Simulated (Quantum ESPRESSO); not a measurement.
# BiBrO under changes of volume

One of the cells (20.644 Å³/atom); the others are scaled copies at fixed shape and fractional positions:

```
Bi Br O
1.0
     3.91600    0.00000    0.00000
     0.00000    3.91600    0.00000
     0.00000    0.00000    8.07700
Bi Br O
2 2 2
Direct
  0.50000 0.00000 0.84600
  0.00000 0.50000 0.15400
  0.50000 0.00000 0.34700
  0.00000 0.50000 0.65300
  0.50000 0.50000 0.00000
  0.00000 0.00000 0.00000
```

```yaml
Program: Quantum ESPRESSO 7.5
Functional: PBEsol
Potentials_or_basis: PseudoDojo 0.4.1 SR PBEsol standard
Cutoff: 1143 eV
Density_cutoff: 4572 eV
k_mesh: 7 × 7 × 4
Occupations: fermi-dirac, width 0.05 eV
Spin: no spin polarisation
```

```tsv
volume (Å³/atom)	energy over the lowest point (meV/atom)	pressure (GPa)	gap on the mesh (eV)
19.405	26.60	6.8	2.08
19.818	12.07	4.4	2.08
20.231	3.41	2.3	2.08
20.644	0.00	0.4	2.08
21.056	?	?	?
21.469	6.80	-2.9	2.06
21.882	16.08	-4.3	2.04
```

**Question.** What does the run at 21.056 Å³/atom give?

**Answer.** Energy over the lowest point 1.30 meV/atom; pressure -1.4 GPa; gap on the mesh 2.07 eV.

Worked out: A Birch-Murnaghan fit of order 3 (a polynomial in V^(-2/3)) to the other rows has its minimum at 20.73 Å³/atom with B0 = V·E''(V) = 89 GPa and B' = 4.5 at fixed shape and positions, which overstates the stiffness. It gives 1.29 meV/atom at 21.056 Å³/atom, against the run's 1.30, and -dE/dV = -1.3 GPa, against -1.4. A parabola through the other rows of the gap, of slope -0.521 eV per unit of ln V there, gives 2.07 eV, against the run's 2.07.

Energies are extrapolated to zero smearing.

Caveats: spin-orbit coupling is left out, which as a rule narrows the gap of such compounds by several tenths of an eV; an odd mesh through Γ misses points on the zone boundary, where band edges often lie.

Time and hardware: 7 timed runs behind this (PBEsol single point; inputs of 6 atoms) needed 95 s to 1.9 min of wall time each (median 97 s), on 2 MPI ranks of Arm Neoverse V2. Launch command: `OMP_NUM_THREADS=1 mpirun -n 2 pw.x -nk 2 -in pw.in > pw.out`. The hosts were shared with other jobs, which can slow a run.
